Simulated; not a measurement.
## LiO (P4/mmm): compressed by 4 % along z at fixed volume; anisotropy by the force theorem

Method: DFT, PBE, PAW with the program's default frozen-core files, scalar-relativistic.

Command: `dft run input.yaml --threads 2 --pin off --max-ram 4096MiB --backend cpu --events-out ev --progress --plain --runs-dir out`

```yaml
crystal:
  lattice:
    - [2.5904588982, 0.0, 0.0]
    - [0.0, 2.5904588982, 0.0]
    - [0.0, 0.0, 2.43659616]
  atoms:
    - { symbol: Li, position: [0.5, 0.5, 0.5] }
    - { symbol: O, position: [0.0, 0.0, 0.0], spin: 0.9 }
magnetization:
  spin_polarized: true
kpoints:
  mp_grid: { grid: [10, 10, 11] }
scf:
  occupations: { method: fermi_dirac, width: 0.05 }
  lower_state_search: "off"
hamiltonian:
  xc: pbe
  pseudopotentials: { kind: paw }
output:
  eigenvalues: false
  eigenstates:
    nscf_kmesh: { grid: [15, 15, 16] }
    top_band: c19
    magnetocrystalline_anisotropy:
      directions: [[0.0, 0.0, 1.0], [1.0, 0.0, 0.0], [0.70710678, 0.70710678, 0.0]]
  write_density: true
  write_potential: true
  elf: true
  volumetric_format: npy
```

Log:

```
settings of this run that can trade accuracy for cost: output.eigenvalues: false. Do not mix this run's numbers with those of runs without the same settings; the input reference describes each key
Engine: dft
Pseudopotentials: kind: paw
Pseudopotential: Li, paw, valence charge 3, recommended cutoff 420 eV (normal), Li.paw
Pseudopotential: O, paw, valence charge 6, recommended cutoff 420 eV (normal), O.paw
Functional definition: PBE
  parameter kappa = 0.804
  parameter beta = 0.06672455060314922
  exchange = pbe_x(kappa = kappa, mu = beta*pi^2/3)
  correlation = pbe_c(beta = beta)
Crystal: 2 atoms, lattice volume = 16.351 Å³
Basis set: ecut = 420 eV, 317 PW (Γ)
Bands: 9, of which v1, the nominal top of the filled ones, is band 5 counted from 1 (4 counted from 0)
Symmetry: 16 space group operations
Space group: P4/mmm (ITA 123), of the structure as read, at distance tolerance 2.5e-5 Å
Magnetic group: BNS 123.339 (UNI 999), of the structure as read, at distance tolerance 2.5e-5 Å
k-points: 126 of 1100
Non-local potential: Li, projectors of the file, l = 0: 3, l = 1: 2, l = 2: 1
Non-local potential: O, projectors of the file, l = 0: 2, l = 1: 2, l = 2: 1
PAW form: soft (Blöchl's): semilocal exchange-correlation on the pseudo side does not see the compensation charge
PAW one-centre angular grid: Li, 110 points (default); XC on 64 Gauss nodes
PAW one-centre angular grid: O, 110 points (default); XC on 64 Gauss nodes
Initial density: superposition of atomic densities (chi_scale 0.1, normalization cell, long waves kept (reshape's long-wave potential 0.00 eV rms))
Starting moments: Σ|m| = 0.9 μB on 1 of 2 sites
Initial wavefunctions: pseudopotential atomic-orbital guess
Functional: x = pbe(κ = 0.804, μ = 0.2195149727645171), c = pbe(β = 0.06672455060314922)
iter 1 solved again at ethr=2.04e-3 eV; its pass at ethr=3.10e-3 eV (dr2=1.84e-1 eV) is discarded
SCF iter   1: F=—  HF=-771.630610 eV  |F-HF|=—  |Δ(HF+E_count)|=         —  Δρ=2.48e-2 (↑2.29e-2 ↓2.48e-2)  dr2=1.89e-1  dr2_m=5.29e-3  M=0.801 μB ∫|m|=0.819 μB  β_m=0.30  ethr=2.04e-3  ⟨swp⟩=1.0  Hψ=18084  notcnv=0
preconditioner: auto → none  [metal: Δε(μ)=0.039 eV  Ē_g=18.976 eV  σ=0.050 eV  W_gap=0.19  n_scr=4 (ndim 8)  ℏωp=24.3 eV  f_vac=0.000  D(μ)=0.91/eV (n_scr^D=6)  sad-step TF]
SCF iter   2: F=—  HF=-771.616774 eV  |F-HF|=—  |Δ(HF+E_count)|=   1.38e-2  Δρ=1.78e-2 (↑1.64e-2 ↓1.78e-2)  dr2=9.12e-2  dr2_m=4.91e-3  M=0.819 μB ∫|m|=0.838 μB  β_m=1.00  ethr=2.04e-3  ⟨swp⟩=2.0  Hψ=3256  notcnv=0
SCF iter   3: F=—  HF=-771.615573 eV  |F-HF|=—  |Δ(HF+E_count)|=   1.20e-3  Δρ=7.74e-3 (↑7.74e-3 ↓5.11e-3)  dr2=9.19e-3  dr2_m=2.95e-3  M=0.852 μB ∫|m|=0.877 μB  β_m=1.00  ethr=1.01e-3  ⟨swp⟩=2.2  Hψ=3420  notcnv=0
[...]
SCF iter  10: F=—  HF=-771.624040 eV  |F-HF|=—  |Δ(HF+E_count)|=   2.73e-5  Δρ=2.32e-4 (↑2.10e-4 ↓2.32e-4)  dr2=4.23e-7  dr2_m=7.16e-6  M=0.939 μB ∫|m|=0.972 μB  β_m=0.90  ethr=5.97e-8  ⟨swp⟩=2.1  Hψ=3304  notcnv=0
SCF iter  11: F=—  HF=-771.624051 eV  |F-HF|=—  |Δ(HF+E_count)|=   1.05e-5  Δρ=6.46e-5 (↑2.15e-5 ↓6.46e-5)  dr2=9.25e-8  dr2_m=2.70e-7  M=0.942 μB ∫|m|=0.976 μB  β_m=0.95  ethr=1.11e-9  ⟨swp⟩=4.6  Hψ=9909  notcnv=0
iter 12 did not close the SCF: its close was put off for a magnetic moment that had not settled (scf_convergence_deferred on its scf_iter line)
SCF iter  12: F=-771.624051 eV  HF=-771.624051 eV  |F-HF|=5.43e-9  |Δ(HF+E_count)|=   2.76e-7  Δρ=1.72e-5 (↑1.68e-5 ↓1.72e-5)  dr2=2.62e-8  dr2_m=2.20e-8  M=0.943 μB ∫|m|=0.976 μB  β_m=0.81  ethr=1.03e-9  ⟨swp⟩=3.0  Hψ=8356  notcnv=0
SCF iter  13: F=-771.624051 eV  HF=-771.624051 eV  |F-HF|=3.75e-12  |Δ(HF+E_count)|=  6.92e-10  Δρ=1.84e-6 (↑1.84e-6 ↓1.58e-6)  dr2=2.85e-10  dr2_m=1.91e-10  M=0.943 μB ∫|m|=0.976 μB  ethr=2.91e-10  ⟨swp⟩=1.0  Hψ=6494  notcnv=0
SCF 1 converged in 13 iterations: F = -771.624051 eV  dr2 = 2.85e-10
  greatest PAW one-centre occupation: 1.000 electrons in one spin orbital (limit 2), on the Li atom at site 0 (counted from 0), in its partial waves of l = 0
NSCF: frozen V_eff on 324 k-points
Magnetocrystalline anisotropy: 0 of 324 k-points coupled
Magnetocrystalline anisotropy: 64 of 324 k-points coupled
Magnetocrystalline anisotropy: 128 of 324 k-points coupled
Magnetocrystalline anisotropy: 192 of 324 k-points coupled
Magnetocrystalline anisotropy: 256 of 324 k-points coupled
Magnetocrystalline anisotropy: 320 of 324 k-points coupled
Magnetocrystalline anisotropy: 324 of 324 k-points coupled
SCF converged after 13 iterations
Magnetization: 0.9427 μB (4.9714 up, 4.0286 down)
Absolute magnetization: 0.9760 μB (∫|ρ↑−ρ↓|, with the PAW one-centre terms)
Spin contamination: 0.0047 ħ² per cell (⟨S²⟩ above its minimum at these occupations)
Per-site moments (μB) at R_I (Å): [(-0.006442480818199543, 0.9074520796751142), (0.9131466985958051, 0.9074520796751142)]
Free energy (F): -771.624051 eV
Harris-Foulkes:  -771.624051 eV  (|F-HF|=3.75e-12)
Internal energy: -771.617405 eV  (E = F + TS)
E sigma→0 (E₀):  -771.620728 eV
Entropy (-TS):   -0.006645 eV (-3.323 meV/atom)
Fermi energy:    3.725790 eV
--- Per-component energies (eV) ---
  E_band       = -97.022445
  E_kinetic    = 194.265528
  E_local      = -398.241476  (includes V_loc(G=0)·N_el)
  E_nonlocal   = 15.660409
  E_hartree    = 123.154082
  E_xc         = -84.148303
  E_vxc        = -107.434361  (∫ρ·V_xc dr)
  E_paw        = -178.359884  (= ΣΔE_a)
  E_vpaw       = -47.583027  (= ΣTr[D̂ρ^β])
  E_aug_tail   = 0.002310  (compensation charges beyond the density's cutoff)
  E_ewald      = -443.950073
  E_smearing   = -0.006645  (= −TS)
  E_closure    = 0.000000  (closes the sum)
  Σ components = -771.624051   (vs F -771.624051, Δ=0.00e0)
--- Band table (eV; the first three rows and the last of 252) ---
  k-point 0 ↑: bands = ["-39.7903", "-14.6148", "2.4999", "2.4999", "3.2308", "12.0012", "19.9910", "21.5873", "23.5581"]
  k-point 1 ↑: bands = ["-39.7845", "-14.5426", "2.5519", "2.5519", "2.8045", "12.1498", "20.1971", "20.8519", "23.4937"]
  k-point 2 ↑: bands = ["-39.7689", "-14.3410", "1.7596", "2.6945", "2.6945", "12.4328", "19.7828", "20.8147", "23.2929"]
  k-point 125 ↓: bands = ["-39.6692", "-10.4173", "1.8597", "2.1498", "2.1498", "13.0811", "13.5602", "13.5602", "28.3068"]
settings of this run that can trade accuracy for cost: output.eigenvalues: false. Do not mix this run's numbers with those of runs without the same settings; the input reference describes each key
```

magnetocrystalline_anisotropy.tsv:

```
# direction_x	direction_y	direction_z	energy_mev	energy_tetrahedra_mev	beyond_first_order_mev	atom_0_mev	atom_1_mev	spread_mev	spread_tetrahedra_mev	orbital_0_along_direction_mub	orbital_1_along_direction_mub
# format = dft-magnetocrystalline-anisotropy/3
# nscf_kmesh_grid = 15 15 16
# nscf_kmesh_shift = 0 0 0
# n_bands = 24
# occupation_method = fermi_dirac
# smearing_width_ev = 0.05
# xc_rung = gga
# a1_ang = 2.5905 0 0
# a2_ang = 0 2.5905 0
# a3_ang = 0 0 2.4366
# atom = 0 Li 0.5 0.5 0.5
# atom = 1 O 0 0 0
# kernel_functional = own
# kernel_scale = 1.0141
# goldstone_residual = 0.02207
# bands_end_over_fermi_ev = 47.446
# easy_direction_run = 0
# easy_direction_tetrahedra = 0
0	0	1	0	0	3.665e-07	0	0	0	0	2.316e-05	0.0037706
1	0	0	0.0092068	0.021486	4.07e-09	6.0176e-06	0.0091557	0.0063795	0.037703	-4.8e-05	0.003287
0.70711	0.70711	0	0.0092031	0.020964	9.633e-08	6.0143e-06	0.0091487	0.0059524	0.037846	-4.8017e-05	0.003287
```

Site moments (μB): Li1 -0.01, O2 0.91. Cell moment 0.94 μB.

The magnetic group in the log treats spin as a scalar label, without spin–orbit coupling.

The runs typed with the search for lower states off end where their start leads. None of this fixes the real material's magnetic order: only patterns that fit the cell were computed, at zero temperature, with a functional that can overstate moments.

It took 17 s on 2 threads of Arm Neoverse V1, on a shared host, peak memory 0.38 GiB.
